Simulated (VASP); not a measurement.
Here is a VASP 6.6.1 calculation.

Contents of INCAR:

```
  PREC = Accurate
  ENCUT = 520
  EDIFF = 1E-6
  ISMEAR = -1
  SIGMA = 0.2241
  LREAL = Auto
  LASPH = True
  NELM = 100
  ALGO = Fast
  ISIF = 2
  LWAVE = False
  LCHARG = False
  GGA = PS
  NBANDS = 82
```

KPOINTS

```
Automatic mesh
0
Gamma
  2 2 2
  0.5 0.5 0.5
```

Contents of POSCAR:

```
NbC
1.0
   -4.5420325080     -4.5420325080      0.0000000000
   -4.5420325080      0.0000000000     -4.5420325080
    0.0000000000     -4.5420325080     -4.5420325080
Nb C
8 8
Direct
    0.4551444747      0.5051040467      0.4895163115
   -0.0295147601      0.5179379487      0.4978555297
    0.4734369462      0.0243582581      0.5220350131
    0.0067591987      0.0139315383      0.5403271543
    0.4709833090      0.5490822656     -0.0336823877
    0.0113076029      0.4311647917      0.0077034896
    0.4997161504     -0.0259998139      0.0086175077
    0.0189975523      0.0104949711     -0.0303530412
    0.2388867755      0.2485289346      0.2684495318
    0.7102057271      0.2938159288      0.2559232013
    0.2434781121      0.7625534370      0.2309960350
    0.7877265285      0.6798913250      0.2465996221
    0.2501421991      0.2255664173      0.7813321445
    0.7449556986      0.2627772914      0.7599410603
    0.2262338498      0.7068349895      0.7767682186
    0.7799982703      0.7400879439      0.7599048430
```

Potentials or basis: VASP PAW PBE potentials, release 64 (Nb_sv, C).

Command:

```sh
$ cat potpaw_PBE.64/Nb_sv/POTCAR potpaw_PBE.64/C/POTCAR > POTCAR
$ mpirun -np 1 vasp_std > vasp.out
```

(1) Estimate the band gap on the k mesh.

(2) Estimate the largest force.

## Answers

(1) none (metal or under the smearing width).

(2) 4.791 eV/Å.

Caveat: the k mesh is coarse (spacing up to 0.60 Å⁻¹), so the values aren't converged; the PAW data sets were made with another functional, which shifts forces and pressure a little.

Run time: the PBEsol single point behind this (16 atoms in its input) needed 12 min of wall time on one MPI rank of Intel Xeon 6975P-C (Granite Rapids). The host was shared, so the time is rough.
